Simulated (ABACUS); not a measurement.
A run of ABACUS 3.10.1:

The input INPUT:

```
INPUT_PARAMETERS
suffix              MgBr2
calculation         scf
basis_type          pw
pseudo_dir          ./
symmetry            1
dft_functional      pbesol
ecutwfc             84
pseudo_rcut         7
nspin               1
nbands              16
ks_solver           dav
smearing_method     fd
smearing_sigma      0.00367493
scf_thr             1e-08
scf_nmax            100
mixing_type         broyden
mixing_beta         0.7
cal_force           1
cal_stress          1
kpar                4
```

File STRU:

```
ATOMIC_SPECIES
Br 79.9040 Br.upf
Mg 24.3050 Mg.upf

LATTICE_CONSTANT
1.8897261246

LATTICE_VECTORS
3.8100000000 0.0000000000 0.0000000000
-1.9050000000 3.2995567884 0.0000000000
0.0000000000 0.0000000000 6.2600000000

ATOMIC_POSITIONS
Direct

Br
0.0
2
0.6666666667 0.3333333333 0.7500000000 1 1 1
0.3333333333 0.6666666667 0.2500000000 1 1 1

Mg
0.0
1
0.0000000000 0.0000000000 0.0000000000 1 1 1
```

Contents of KPT:

```
K_POINTS
0
Gamma
8 8 5 0 0 0
```

Potentials or basis: PseudoDojo NC SR 0.4.1 PBEsol standard, plane waves.

Command:

```sh
$ OMP_NUM_THREADS=1 mpirun -np 4 abacus > log
```

Hardware: 4 MPI ranks on Intel(R) Xeon(R) Processor @ 2.50GHz (Skylake/Cascade Lake), on a shared host.

Q: How long does it take, and how much memory?

A: It took 67 s on 4 MPI ranks on Intel(R) Xeon(R) Processor @ 2.50GHz (Skylake/Cascade Lake), on a shared host, peak memory 0.56 GiB a rank. Counts: scf iterations 7, k points 40, bands 16, ranks 4.
